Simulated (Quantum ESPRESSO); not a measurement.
LaSe: equation of state with PBE

Crystal: LaSe.

```
CELL_PARAMETERS angstrom
0.00000 3.03000 3.03000
3.03000 0.00000 3.03000
3.03000 3.03000 0.00000
ATOMIC_POSITIONS crystal
La 0.00000 0.00000 0.00000
Se 0.50000 0.50000 0.50000
```

```json
{"Program": "Quantum ESPRESSO 7.5", "Task": "equation of state", "Functional": "PBE", "Potentials or basis": "SSSP 1.3 efficiency PBE", "Cutoff": "748 eV", "Density cutoff": "5987 eV", "k mesh": "8 × 8 × 8", "Occupations": "fermi-dirac, width 0.05 eV", "Spin": "no spin polarisation", "Mixing beta": "0.5", "Most SCF iterations": "120", "SCF threshold": "4e-10 Ry"}
```

```
Equilibrium volume                      : 28.53 Å³/atom
Bulk modulus                            : 69 GPa
Pressure derivative of the bulk modulus : 4.5
```

Energy against volume, from the lowest point:
```csv
volume (Å³/atom),energy (meV/atom)
26.149,49.73
26.705,27.98
27.262,12.90
27.818,3.77
28.374,0.00
28.931,1.03
29.487,6.36
```

All runs of the series together: 12 min on 1 thread of Arm Neoverse V1 (shared host).

The run has no spin-orbit coupling, so splittings on La are missing. Zero-point motion and thermal expansion aren't in these numbers.
